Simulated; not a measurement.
**NbRu under changes of volume**

One of the cells (16.139 Å³/atom); the others are scaled copies at fixed shape and fractional positions:

```
Ru Nb
1.0
     3.18400    0.00000    0.00000
     0.00000    3.18400    0.00000
     0.00000    0.00000    3.18400
Ru Nb
1 1
Direct
  0.50000 0.50000 0.50000
  0.00000 0.00000 0.00000
```

| Property | Result |
| --- | --- |
| Program | unnamed code |
| Functional | PBEsol |
| Potentials or basis | built-in PAW |
| Cutoff | 420 eV (not typed: the program's choice for these potentials) |
| k mesh | 8 × 8 × 8 |
| Occupations | fermi-dirac, width 0.05 eV |
| Spin | no spin polarisation |

```tsv
volume (Å³/atom)	energy over the lowest point (meV/atom)	pressure (GPa)
15.171	?	?
15.494	0.00	-0.2
15.817	5.71	-5.2
16.139	20.86	-9.6
16.462	44.46	-13.6
16.785	75.65	-17.1
17.108	113.60	-20.3
```

**Question.** What does the run at 15.171 Å³/atom give?

**Answer.** Energy over the lowest point 4.78 meV/atom; pressure 5.3 GPa.

Worked out: A Birch-Murnaghan fit of order 3 (a polynomial in V^(-2/3)) to the other rows has its minimum at 15.48 Å³/atom, just outside them, with B0 = V·E''(V) = 253 GPa and B' = 4.4. It gives 4.86 meV/atom at 15.171 Å³/atom, against the run's 4.78, and -dE/dV = 5.2 GPa, against 5.3.

Energies are extrapolated to zero smearing.

Caveats: the PAW data sets come from PBE, with cores solved anew for the run's functional, which leaves a small shift of forces and pressure.

Timing: 7 timed runs behind this (PBEsol single point; inputs of 2 atoms) took 1.6 to 1.7 s of wall time each (median 1.7 s), on 2 threads of Intel Xeon at 2.5 GHz (Skylake/Cascade Lake). Launch command: `dft run input.yaml --threads 2 --pin off --max-ram 5632MiB --backend cpu --events-out ev --progress --plain --runs-dir out`. The hosts were shared, so the times are rough. The program was a development build.
